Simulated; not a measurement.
The system is CuPt.

```
Pt Cu
1.0
     1.36230    0.78652    4.24445
    -1.36230    0.78652    4.24445
     0.00000   -1.57305    4.24445
Pt Cu
1 1
Direct
  0.50000 0.50000 0.50000
  0.00000 0.00000 0.00000
```

The cell comes from a database or a generator and needn't be the stable form of this composition.

| Item | Value |
| --- | --- |
| Program | unnamed code |
| Task | relaxation of cell and atoms |
| Functional | RPBE |
| Potentials or basis | built-in PAW |
| Cutoff | 420 eV (not typed: the program's choice for these potentials) |
| k mesh | 11 × 11 × 11 |
| Occupations | fermi-dirac, width 0.05 eV |
| Spin | no spin polarisation |

At the start: volume 13.64 Å³/atom.

Task: How do energy, volume and symmetry change on relaxing?

Result: It ends after 6 steps and the volume is 14.35 Å³/atom (+5.2 %); space group R-3m (No. 166, to 0.05 Å).

The path:
| step | energy change (eV) | largest force (eV/Å) | volume (Å³) |
| --- | --- | --- | --- |
| 1 | 0.0000 | 0.0000 | 27.29 |
| 2 | -0.0359 | 0.0000 | 29.14 |
| 3 | -0.0412 | 0.0000 | 28.73 |
| 4 | -0.0414 | 0.0000 | 28.68 |
| 5 | -0.0415 | 0.0000 | 28.69 |
| 6 | -0.0423 | 0.0000 | 28.69 |

Final structure:
```cif
data_structure
_symmetry_space_group_name_H-M 'P 1'
_symmetry_Int_Tables_number 1
_cell_length_a 4.6183
_cell_length_b 4.6183
_cell_length_c 4.6183
_cell_angle_alpha 34.838
_cell_angle_beta 34.838
_cell_angle_gamma 34.838
_cell_volume 28.69
loop_
_atom_site_label
_atom_site_type_symbol
_atom_site_fract_x
_atom_site_fract_y
_atom_site_fract_z
_atom_site_occupancy
Pt1 Pt 0.50000 0.50000 0.50000 1
Cu1 Cu 0.00000 0.00000 0.00000 1
```

Caveat: the plane-wave basis is chosen anew once the cell has moved, so the energies of steps on either side of that aren't comparable; the PAW data sets come from PBE, with cores solved anew for the run's functional, which leaves a small shift of forces and pressure.

The RPBE cell relaxation behind this (2 atoms in its input) took 42 s (wall time) on 2 threads of Intel Xeon at 2.5 GHz (Skylake/Cascade Lake), with a peak memory of 0.43 GiB. The command was `dft run input.yaml --threads 2 --pin off --max-ram 5632MiB --backend cpu --events-out ev --progress --plain --runs-dir out`. The host was shared, and the program was a development build.
